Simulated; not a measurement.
CuNi (R-3m); volume scaled by 1.1.

```
Cu Ni
1.0
     1.27898    0.73842    4.20295
    -1.27898    0.73842    4.20295
     0.00000   -1.47684    4.20295
Cu Ni
1 1
Direct
  0.00000 0.00000 0.00000
  0.50000 0.50000 0.50000
```

The reference geometry is a structure from the Materials Project; nothing is relaxed.

Functional, mesh and filling: PBE, 15×15×15 k mesh, Fermi–Dirac smearing of 0.05 eV. LAPW is all-electron LAPW. Site moments are integrated in spheres about the atoms. Start moments (μB): Cu1 0.7, Ni2 1.5.

The self-consistent cycle went as follows.

```tsv
iteration	Harris–Foulkes energy less the last (meV)	density residual (eV)	M (μB)	∫|m| (μB)
1	-4935.411	1.9e+01	0.2750	0.3079
2	-13358.249	1.3e+01	1.2997	1.3283
3	-1190.229	3.9e-01	0.7623	0.8371
4	-275.932	6.1e-01	0.7963	0.8827
5	64.845	3.4e-03	0.5623	0.6685
6	39.939	1.2e-02	0.5360	0.6469
7	30.239	7.1e-03	0.4615	0.5787
8	22.139	7.3e-06	0.4398	0.5560
9	15.064	3.7e-04	0.4187	0.5329
10	9.700	3.2e-03	0.3915	0.5028
11	-53.125	1.6e-01	0.4061	0.5120
12	5.389	4.9e-04	0.3740	0.4783
13	0.664	1.0e-04	0.2947	0.3872
14	0.316	3.8e-06	0.2821	0.3644
15	0.039	4.8e-07	0.2722	0.3412
16	0.002	1.2e-06	0.2667	0.3316
17	0.000	1.0e-07	0.2630	0.3256
18	0.000	8.7e-09	0.2621	0.3244
19	0.000	1.4e-09	0.2618	0.3241
20	0.000	2.4e-10	0.2618	0.3241
21	0.000	1.9e-09	0.2618	0.3241
```

Site moments (μB): Cu1 -0.01, Ni2 0.28. Cell moment 0.26 μB.

The runs typed with the search for lower states off end where their start leads. None of this fixes the real material's magnetic order: only patterns that fit the cell were computed, at zero temperature, with a functional that can overstate moments.

Run time: the run behind this (2 atoms in its input) took 4.5 min of wall time on one thread of Arm Neoverse V1, with a peak memory of 1.4 GiB. Launch command: `dft run input.yaml --threads 1 --pin off --max-ram 3072MiB --backend cpu --events-out ev --progress --plain --runs-dir out`. The host was shared, so the time is rough. The program was a development build.
